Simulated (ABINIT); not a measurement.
The system is Li2Se.

```
Se Li
1.0
     0.00000    3.00250    3.00250
     3.00250    0.00000    3.00250
     3.00250    3.00250    0.00000
Se Li
1 2
Direct
  0.00000 0.00000 0.00000
  0.75000 0.75000 0.75000
  0.25000 0.25000 0.25000
```

Base run:

* Program: ABINIT 10.8.3 (patched build)
* Functional: r2SCAN
* Potentials or basis: JTH PAW PBE v2.0
* Cutoff: 490 eV
* k mesh: 8 × 8 × 8
* Occupations: fermi-dirac, width 0.05 eV
* Spin: no spin polarisation

Its results: band gap on the k mesh 3.46 eV, indirect (least direct gap 4.04 eV); pressure -0.5 GPa.

Problem. The run is repeated on the same cell with these changes: functional from r2SCAN to PBEsol; potentials or basis from JTH PAW PBE v2.0 to PseudoDojo NC SR PBEsol v0.4.1 standard; cutoff from 490 eV to 1170 eV; valence electrons from 12 to 22. What comes out?

Solution. Band gap on the k mesh 2.84 eV, indirect (least direct gap 3.23 eV); pressure -1.0 GPa.

Caveats: the PAW data sets were made with another functional, which shifts forces and pressure a little (some runs).

Wall times with 3 atoms in the input: r2SCAN band structure, 52 s; PBEsol band structure, 75 s. They ran on 4 MPI ranks of AMD EPYC 7R43 (Zen 3). Launch command: `mpirun --bind-to none -np 4 abinit run.abi > log 2>&1`. This isn't a like-for-like benchmark. The hosts were shared with other jobs, which can slow a run.
